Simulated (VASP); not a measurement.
# BaS2 (C2/c) in VASP: single point with PBE

Aim: the single point of BaS2 with PBE.

Everything below comes from runs of VASP 6.6.1. Logs are shortened: lines on timing, memory, paths and dates and some standing lists are left out, and cuts for length are marked.

**1. Starting point**

It takes space group C2/c (No. 15, monoclinic). Conventional cell: a = 9.371 Å, b = 4.807 Å, c = 9.104 Å, α = 90.00°, β = 117.96°, γ = 90.00°. Around Ba (site symmetry 2) lie 8 S at 3.18 to 3.27 Å. S (site symmetry 1) has 1 S at 2.11 Å as nearest neighbours.

The cell comes from a database or a generator and needn't be the stable form of this composition.

**2. Single point, PBE**

Contents of INCAR:

```
SYSTEM = BaS2
  PREC = Accurate
  ENCUT = 520
  EDIFF = 1E-6
  ISMEAR = 0
  SIGMA = 0.1
  LREAL = .False.
  LASPH = .True.
  NELM = 100
  ALGO = Normal
  ISIF = 2
  LWAVE = .False.
  LCHARG = .False.
  GGA = PE
  NBANDS = 31
```

Contents of KPOINTS:

```
Automatic mesh
0
Gamma
  4 4 2
  0 0 0
```

Contents of POSCAR:

```
BaS2
1.0
    4.6856770500     -2.4036796100      0.0000000000
    4.6856770500      2.4036796100      0.0000000000
   -4.2692132000      0.0000000000      8.0412960100
Ba S
2 4
Direct
    0.1424300500      0.8575699300      0.2500000000
    0.8575699300      0.1424300500      0.7500000000
    0.4846907900      0.1919942200      0.9796389300
    0.8080058100      0.5153092100      0.5203610700
    0.1919942200      0.4846907900      0.4796389000
    0.5153092100      0.8080058100      0.0203610900
```

Potentials or basis: VASP PAW PBE potentials, release 64 (Ba_sv, S).

Command:

```console
> cat potpaw_PBE.64/Ba_sv/POTCAR potpaw_PBE.64/S/POTCAR > POTCAR
> mpirun -np 1 vasp_std > vasp.out
```

OUTCAR:

```text
SYSTEM = BaS2
   PREC = Accurate
   ENCUT = 520
   EDIFF = 1E-6
   ISMEAR = 0
   LREAL = .False.
   LASPH = .True.
   NELM = 100
   ISIF = 2
   GGA = PE

 ion  position               nearest neighbor table
   1  0.142  0.858  0.250-   6 3.18   5 3.18   4 3.25   3 3.25   5 3.27   6 3.27   3 3.27   4 3.27

   2  0.858  0.142  0.750-   4 3.18   3 3.18   6 3.25   5 3.25   3 3.27   4 3.27   5 3.27   6 3.27

   3  0.485  0.192  0.980-   6 2.11   2 3.18   1 3.25   2 3.27   1 3.27
   4  0.808  0.515  0.520-   5 2.11   2 3.18   1 3.25   2 3.27   1 3.27
   5  0.192  0.485  0.480-   4 2.11   1 3.18   2 3.25   1 3.27   2 3.27
   6  0.515  0.808  0.020-   3 2.11   1 3.18   2 3.25   1 3.27   2 3.27

  LATTYP: Found a base centered monoclinic cell.
 ALAT       =     9.3713541000
 B/A-ratio  =     0.5129844811
 C/A-ratio  =     0.9715051652
 COS(beta)  =    -0.4689217547

  Lattice vectors:

 A1 = (   4.6856770500,  -2.4036796100,   0.0000000000)
 A2 = (   4.6856770500,   2.4036796100,   0.0000000000)
 A3 = (  -4.2692132000,   0.0000000000,   8.0412960100)

Analysis of symmetry for initial positions (statically):
=====================================================================
 Subroutine PRICEL returns:
 Original cell was already a primitive cell.

 Routine SETGRP: Setting up the symmetry group for a
 base centered monoclinic supercell.

 Subroutine GETGRP returns: Found  4 space group operations
 (whereof  2 operations were pure point group operations)
 out of a pool of  4 trial point group operations.

The static configuration has the point symmetry S_2 .
 The point group associated with its full space group is C_2h.

Analysis of symmetry for dynamics (positions and initial velocities):
=====================================================================
 Subroutine PRICEL returns:
 Original cell was already a primitive cell.

 Routine SETGRP: Setting up the symmetry group for a
 base centered monoclinic supercell.

 Subroutine GETGRP returns: Found  4 space group operations
 (whereof  2 operations were pure point group operations)
 out of a pool of  4 trial point group operations.

The dynamic configuration has the point symmetry S_2 .
 The point group associated with its full space group is C_2h.

 Subroutine INISYM returns: Found  4 space group operations
 (whereof  2 operations are pure point group operations),
 and found     1 'primitive' translations

----------------------------------------------------------------------------------------

                                     Primitive cell

  volume of cell :     181.1361

  direct lattice vectors                    reciprocal lattice vectors
     4.685677050 -2.403679610  0.000000000     0.106708165 -0.208014412  0.056652548
     4.685677050  2.403679610  0.000000000     0.106708165  0.208014412  0.056652548
    -4.269213200  0.000000000  8.041296010     0.000000000  0.000000000  0.124358064

  length of vectors
     5.266236330  5.266236330  9.104318913     0.240553818  0.240553818  0.124358064

  position of ions in fractional coordinates (direct lattice)
     0.142430050  0.857569930  0.250000000
     0.857569930  0.142430050  0.750000000
     0.484690790  0.191994220  0.979638930
     0.808005810  0.515309210  0.520361070
     0.191994220  0.484690790  0.479638900
     0.515309210  0.808005810  0.020361090

  ion indices of the primitive-cell ions
   primitive index   ion index
                 1           1
                 2           2
                 3           3
                 4           4
                 5           5
                 6           6

----------------------------------------------------------------------------------------

 KPOINTS: Automatic mesh

Automatic generation of k-mesh.
 Grid dimensions read from file:
 generate k-points for:    4    4    2

 Generating k-lattice:

  Cartesian coordinates                     Fractional coordinates (reciprocal lattice)
     0.026677041 -0.052003603  0.014163137     0.250000000  0.000000000  0.000000000
     0.026677041  0.052003603  0.014163137     0.000000000  0.250000000  0.000000000
     0.000000000  0.000000000  0.062179032     0.000000000  0.000000000  0.500000000

  Length of vectors
     0.060138454  0.060138454  0.062179032

  Shift w.r.t. Gamma in fractional coordinates (k-lattice)
     0.000000000  0.000000000  0.000000000

 Subroutine IBZKPT returns following result:
 ===========================================

 Found     14 irreducible k-points:

 Following reciprocal coordinates:
            Coordinates               Weight
  0.000000  0.000000  0.000000      1.000000
  0.250000  0.000000  0.000000      4.000000
  0.500000  0.000000  0.000000      2.000000
  0.250000  0.250000  0.000000      2.000000
  0.500000  0.250000  0.000000      4.000000
 -0.250000  0.250000  0.000000      2.000000
  0.500000  0.500000  0.000000      1.000000
  0.000000  0.000000  0.500000      1.000000
  0.250000  0.000000  0.500000      4.000000
  0.500000  0.000000  0.500000      2.000000
  0.250000  0.250000  0.500000      2.000000
  0.500000  0.250000  0.500000      4.000000
 -0.250000  0.250000  0.500000      2.000000
  0.500000  0.500000  0.500000      1.000000
   k-points           NKPTS =     14   k-points in BZ     NKDIM =     14   number of bands    NBANDS=     31
   number of dos      NEDOS =    301   number of ions     NIONS =      6
   total plane-waves  NPLWV = 112000
   dimension x,y,z NGX =    40 NGY =   40 NGZ =   70
   dimension x,y,z NGXF=    80 NGYF=   80 NGZF=  140
   ions per type =               2   4
   NGX,Y,Z   is equivalent  to a cutoff of  12.63, 12.63, 12.78 a.u.
   NGXF,Y,Z  is equivalent  to a cutoff of  25.25, 25.25, 25.56 a.u.
 SYSTEM =  BaS2
   PREC   = accura    normal or accurate (medium, high low for compatibility)
   ISTART =      0    job   : 0-new  1-cont  2-samecut
   ICHARG =      2    charge: 1-file 2-atom 10-const
   ISPIN  =      1    spin polarized calculation?
   LNONCOLLINEAR =      F non collinear calculations
   LSORBIT =      F    spin-orbit coupling
   LASPH  =      T    aspherical Exc in radial PAW
   ENCUT  =  520.0 eV  38.22 Ry    6.18 a.u.   9.79  9.79 16.93*2*pi/ulx,y,z
   NELM   =    100;   NELMIN=  2; NELMDL= -5     # of ELM steps
   EDIFF  = 0.1E-05   stopping-criterion for ELM
   LREAL  =      F    real-space projection
   EDIFFG = 0.1E-04   stopping-criterion for IOM
   NSW    =      0    number of steps for IOM
   IBRION =     -1    ionic relax: 0-MD 1-quasi-New 2-CG
   NFREE  =      0    steps in history (QN), initial steepest desc. (CG)
   ISIF   =      2    stress and relaxation
   ISYM   =      2    0-nonsym 1-usesym 2-fastsym
   POTIM  = 0.5000    time-step for ionic-motion
   TEBEG  =    0.0;   TEEND  =   0.0 temperature during run
   PSTRESS=    0.0 pullay stress
   NELECT =      44.0000    total number of electrons
   NUPDOWN=      -1.0000    fix difference up-down
   EMIN   =  10.00;   EMAX   =-10.00  energy-range for DOS
   EFERMI =   0.00;   METHOD = LEGACY
   ISMEAR =     0;   SIGMA  =   0.10  broadening in eV -4-tet -1-fermi 0-gaus
   EFERMI_NEDOS =   21; number of points for ismear=-14 and -15
   IALGO  =     38    algorithm
   IMIX   =      4    mixing-type and parameters
     AMIX     =   0.40;   BMIX     =  1.00
     AMIX_MAG =   1.60;   BMIX_MAG =  1.00
  volume/ion in A,a.u.               =      30.19       203.73
  Fermi-wavevector in a.u.,A,eV,Ry     =   1.021466  1.930292 14.196230  1.043394
  Thomas-Fermi vector in A             =   2.155093
   LORBIT       =      0    0 simple, 1 ext, 2 COOP (PROOUT), +10 PAW based schemes
   GGA     = PE    functional components
   LHFCALC =     F    Hartree Fock is set to
   AEXX    =    0.0000 exact exchange contribution
   IVDW    =     0    specifies the selected vdW correction
   LEPSILON=     F    determine dielectric tensor
   LRPA    =     F    only Hartree local field effects (RPA)
 non-spin polarized calculation
 Gauss-broadening in eV      SIGMA  =   0.10
  energy-cutoff  :      520.00
  volume of cell :      181.14
 maximum number of plane-waves:      4903
   NGX = 19   NGY = 19   NGZ = 33

 number of electron      44.0000000 magnetization

 Free energy of the ion-electron system (eV)
  ---------------------------------------------------
  ext. energy  EPLUGINS =         0.00000000
  ---------------------------------------------------
  free energy    TOTEN  =       -28.83669320 eV

  energy without entropy =      -28.83669320  energy(sigma->0) =      -28.83669320

 E-fermi :   2.6847     XC(G=0):  -8.4973

 val. band max:        2.1935775284   @ k =   0.5000   0.0000   0.5000
 cond. band min:       3.8581313813   @ k =   0.5000   0.5000   0.0000
 fundamental gap:      1.6645538529
 Fermi energy:         2.6847222518

 k-point     1 :       0.0000    0.0000    0.0000
  band No.  band energies     occupation
      1     -24.5750      2.00000
      2     -24.5580      2.00000
      3     -12.1138      2.00000
      4     -11.7546      2.00000
      5      -9.8286      2.00000
      6      -9.7926      2.00000
[... 23 lines left out ...]
     30       7.1850      0.00000
     31       7.3990      0.00000

 k-point     2 :       0.2500    0.0000    0.0000
  band No.  band energies     occupation
      1     -24.5680      2.00000
      2     -24.5557      2.00000
      3     -11.9676      2.00000
      4     -11.8374      2.00000
      5      -9.9628      2.00000
      6      -9.8793      2.00000
[... 23 lines left out ...]
     30       7.5354      0.00000
     31       7.8633      0.00000

 k-point     3 :       0.5000    0.0000    0.0000
  band No.  band energies     occupation
      1     -24.5604      2.00000
      2     -24.5539      2.00000
      3     -11.9635      2.00000
      4     -11.7394      2.00000
      5      -9.9468      2.00000
      6      -9.9249      2.00000
[... 363 lines left out ...]
     30       7.4573      0.00000
     31       8.0451      0.00000

 k-point    14 :       0.5000    0.5000    0.5000
  band No.  band energies     occupation
      1     -24.5620      2.00000
      2     -24.5620      2.00000
      3     -11.7928      2.00000
      4     -11.7928      2.00000
      5     -10.0832      2.00000
      6     -10.0832      2.00000
[... 23 lines left out ...]
     30       6.7027      0.00000
     31       7.7653      0.00000

------------------------ aborting loop because EDIFF is reached ----------------------------------------

  FORCE on cell =-STRESS in cart. coord.  units (eV):
  Direction    XX          YY          ZZ          XY          YZ          ZX
  --------------------------------------------------------------------------------------
  -------------------------------------------------------------------------------------
  Total        0.5948236      0.4924101      0.2338257      0.0000000      0.0000000     -0.1142958
  in kB        5.2613091      4.3554449      2.0682251      0.0000000      0.0000000     -1.0109643
  external PRESSURE =       3.8949930 kB  Pullay stress =       0.0000000 kB

 VOLUME and BASIS-vectors are now :
 -----------------------------------------------------------------------------
  energy-cutoff  :      520.00
  volume of cell :      181.14
      direct lattice vectors                 reciprocal lattice vectors
     4.685677050 -2.403679610  0.000000000     0.106708165 -0.208014412  0.056652548
     4.685677050  2.403679610  0.000000000     0.106708165  0.208014412  0.056652548
    -4.269213200  0.000000000  8.041296010     0.000000000  0.000000000  0.124358064

 POSITION                                       TOTAL-FORCE (eV/Angst)
 -----------------------------------------------------------------------------------
      3.61837      1.71897      2.01032        -0.000000      0.006357      0.000000
      1.48377     -1.71897      6.03097        -0.000000     -0.006357      0.000000
     -1.01156     -0.70355      7.87757         0.116563      0.082947     -0.027445
      3.97909     -0.70355      4.18438        -0.116563      0.082947      0.027445
      1.12305      0.70355      3.85692         0.116563     -0.082947     -0.027445
      6.11370      0.70355      0.16373        -0.116563     -0.082947      0.027445
 -----------------------------------------------------------------------------------
    total drift:                               -0.000053     -0.000011      0.000041

  FREE ENERGIE OF THE ION-ELECTRON SYSTEM (eV)
  ---------------------------------------------------
  free  energy   TOTEN  =       -28.8366931961 eV

  energy  without entropy=      -28.8366931961  energy(sigma->0) =      -28.83669320
```

Wall time 51 s (1 thread of Intel Xeon 6975P-C (Granite Rapids), shared host); peak memory 0.33 GiB.

What came out:

| Property | Result |
| --- | --- |
| Free energy | -28.8367 eV |
| Pressure | 0.4 GPa |
| Largest force | 0.146 eV/Å |
| Band gap on the k mesh | 1.66 eV, indirect (least direct gap 1.70 eV) |

Forces on the atoms (eV/Å):
```
Ba   0.000  0.006  0.000
Ba   0.000 -0.006  0.000
S    0.117  0.083 -0.027
S   -0.117  0.083  0.027
S    0.117 -0.083 -0.027
S   -0.117 -0.083  0.027
```

Levels at points of the mesh, in eV from the valence-band top:
```tsv
k point	band 20	band 21	band 22	band 23	band 24	band 25
(0.00, 0.00, 0.00)	-0.75	-0.35	-0.11	2.81	3.38	3.64
(0.50, 0.00, 0.00)	-0.48	-0.17	-0.05	1.75	3.42	4.13
(0.50, 0.50, 0.00)	-0.77	-0.70	-0.43	1.66	1.87	3.70
(0.00, 0.00, 0.50)	-0.63	-0.46	-0.46	2.85	2.85	3.97
(0.50, 0.00, 0.50)	-0.59	-0.15	0.00	1.70	3.75	4.11
(0.50, 0.50, 0.50)	-0.83	-0.43	-0.43	1.79	1.79	4.01
```

Caveat: spin-orbit coupling is left out, which moves the levels of the heavy elements. A k mesh can miss the band edges.
